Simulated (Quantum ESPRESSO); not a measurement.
# CeN under changes of volume

One of the cells (15.728 Å³/atom); the others are scaled copies at fixed shape and fractional positions:

```
Ce N
1.0
     0.00000    2.50550    2.50550
     2.50550    0.00000    2.50550
     2.50550    2.50550    0.00000
Ce N
1 1
Cartesian
  0.0000 0.0000 0.0000
  2.5055 2.5055 2.5055
```

- Program: Quantum ESPRESSO 7.5
- Functional: PBE
- Potentials or basis: SSSP 1.3 efficiency PBE
- Cutoff: 816 eV
- Density cutoff: 6531 eV
- k mesh: 9 × 9 × 9
- Occupations: fermi-dirac, width 0.05 eV
- Spin: collinear spin, ferromagnetic start
- Starting moments: [1.0, 0.0] μB

```tsv
volume (Å³/atom)	energy over the lowest point (meV/atom)	pressure (GPa)	moment (μB per cell)
14.785	62.39	15.9	0.00
15.099	?	?	?
15.414	16.73	7.6	0.02
15.728	5.09	4.1	0.12
16.043	0.00	1.0	0.21
16.357	0.64	-1.6	0.33
16.672	5.87	-3.9	0.45
```

Q: What does the run at 15.099 Å³/atom give?

A: Energy over the lowest point 35.45 meV/atom; pressure 11.5 GPa; moment 0.00 μB per cell.

Worked out: A Birch-Murnaghan fit of order 3 (a polynomial in V^(-2/3)) to the other rows has its minimum at 16.17 Å³/atom with B0 = V·E''(V) = 139 GPa and B' = 5.7. It gives 35.43 meV/atom at 15.099 Å³/atom, against the run's 35.45, and -dE/dV = 11.6 GPa, against 11.5. A parabola through the other rows of the moment, of slope 0.0849 μB per Å³/atom there, gives 0.01 μB, against the run's 0.00.

Energies are extrapolated to zero smearing.

Caveats: the magnetic or orbital state may not be the lowest; without U or exact exchange the f levels are misplaced, which can close gaps and shift moments and volumes.

Time and hardware: 7 timed runs behind this (PBE single point; inputs of 2 atoms) took 2.2 to 3.3 min of wall time each (median 2.8 min), on one thread of Arm Neoverse V1. Launch command: `OMP_NUM_THREADS=1 pw.x -in pw.in > pw.out`. The hosts were shared with other jobs, which can slow a run.
